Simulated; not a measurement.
## PaCl5 — ³⁵Cl NMR of the central transition

Cell: a COD entry, ions relaxed with PBE at fixed cell.

Space group C2/c (No. 15); a = 7.9700, b = 11.3500, c = 8.3600 Å, β = 105.40°.

| site | Wyckoff | site symmetry | x | y | z |
| --- | --- | --- | --- | --- | --- |
| Pa | 4e | 2 | 0.5000 | 0.5731 | 0.2500 |
| Cl3 | 4e | 2 | 0.5000 | 0.7936 | 0.2500 |
| Cl5 | 8f | 1 | 0.3229 | 0.0664 | 0.3369 |
| Cl9 | 8f | 1 | 0.4920 | 0.6311 | 0.5637 |

One atom of each set is listed; the run and its k-mesh use a cell of 12 atoms with edges of 6.93, 6.93, 8.36 Å.

Computed with an electronic-structure code: DFT, PBE, plane waves and PAW, scalar-relativistic, 420 eV cutoff, Γ-centred 5×5×4 k-points, Fermi–Dirac smearing 0.02 eV.

³⁵Cl has I = 3/2 and Q = -81.12 mb (Pyykkö 2018); at 28.2 T its Larmor frequency is ν₀ = 117.8 MHz. Only the quadrupole interaction is simulated: positions count from each site's isotropic chemical shift, and shift anisotropy, dipolar and J coupling are left out.

(1) Simulate the second-order pattern (static powder, Gaussian broadening 5 kHz) of site Cl9 (2 Pa at 2.72–2.78 Å, angle 110°).

## Answers

(1) The calculation gives C_Q = -11.8 MHz and η = 0.59, so ν_Q = 5.90 MHz and the centre of gravity lies at -280 ppm (-32.9 kHz).

```tsv
offset (kHz)	height
-171.7	0
-164.8	0
-158.0	9
-151.2	32
-144.4	34
-137.5	35
-130.7	36
-123.9	37
-117.0	39
-110.2	40
-103.4	42
-96.6	44
-89.7	45
-82.9	48
-76.1	51
-69.3	54
-62.4	58
-55.6	64
-48.8	73
-42.0	93
-35.1	83
-28.3	71
-21.5	67
-14.6	65
-7.8	64
-1.0	65
5.8	64
12.7	56
19.5	62
26.3	80
33.1	100
40.0	50
46.8	40
53.6	36
60.5	34
67.3	32
74.1	29
80.9	8
87.8	0
94.6	0
```

At Cl9 V_zz runs parallel to the line that joins its two neighbours (within 3°).

Without spin–orbit coupling the gradients at and beside Pa can be off by some per cent, at some sites by more.

The relaxation (3 steps) took 2.4 min of wall time (2.4 min of CPU time) and 1 GiB at its peak, on 1 thread of Arm Neoverse V2 (aarch64; 60 cores open to the job, memory cap 3.0 GiB, no GPU), a shared host with a load of 0.8 a core.
